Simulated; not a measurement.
KMnF3:

```
Mn K F
1.0
     4.18930    0.00000    0.00000
     0.00000    4.18930    0.00000
     0.00000    0.00000    4.18930
Mn K F
1 1 3
Direct
  0.00000 0.00000 0.00000
  0.50000 0.50000 0.50000
  0.00000 0.00000 0.50000
  0.00000 0.50000 0.00000
  0.50000 0.00000 0.00000
```

Base run:

- Program: an electronic-structure code
- Functional: r2SCAN
- Potentials or basis: built-in PAW
- Cutoff: 500 eV (not typed: the program's choice for these potentials)
- k mesh: 6 × 6 × 6
- Occupations: fermi-dirac, width 0.05 eV
- Spin: collinear spin, ferromagnetic start
- Starting moments: [4.0, 0.0, 0.0, 0.0, 0.0] μB

Its results: band gap on the k mesh 2.02 eV, indirect (least direct gap 3.43 eV); pressure -0.1 GPa; net moment 5.00 μB per cell; site moments Mn +4.23; K -0.00; F +0.07 μB.

Task: The run is repeated on the same cell with these changes: functional from r2SCAN to PBEsol; cutoff from 500 eV (not typed: the program's choice for these potentials) to 420 eV (not typed: the program's choice for these potentials). What comes out?

Result: Band gap on the k mesh 1.07 eV, indirect (least direct gap 1.97 eV); pressure -0.4 GPa; net moment 5.00 μB per cell; site moments Mn +4.15; K +0.00; F +0.08 μB.

r2SCAN gives the wider gap, since meta-GGAs in the generalised Kohn-Sham scheme recover part of the derivative discontinuity.

Caveats: a cell with one magnetic atom can't hold antiferromagnetic order, which such compounds often take; the PAW data sets come from PBE, with cores solved anew for the run's functional, which leaves a small shift of forces and pressure; the magnetic or orbital state may not be the lowest (some runs).

Wall time of the runs with 5 atoms in the input: PBEsol band structure, 2.6 s; r2SCAN band structure, 5.4 s. They ran on 2 threads of AMD EPYC 9R45 (Zen 5). Launch command: `dft run input.yaml --threads 2 --pin off --max-ram 5632MiB --backend cpu --events-out ev --progress --plain --runs-dir out`. The times give a sense of scale, and aren't a controlled comparison. The hosts were shared with other jobs. The program was a development build.
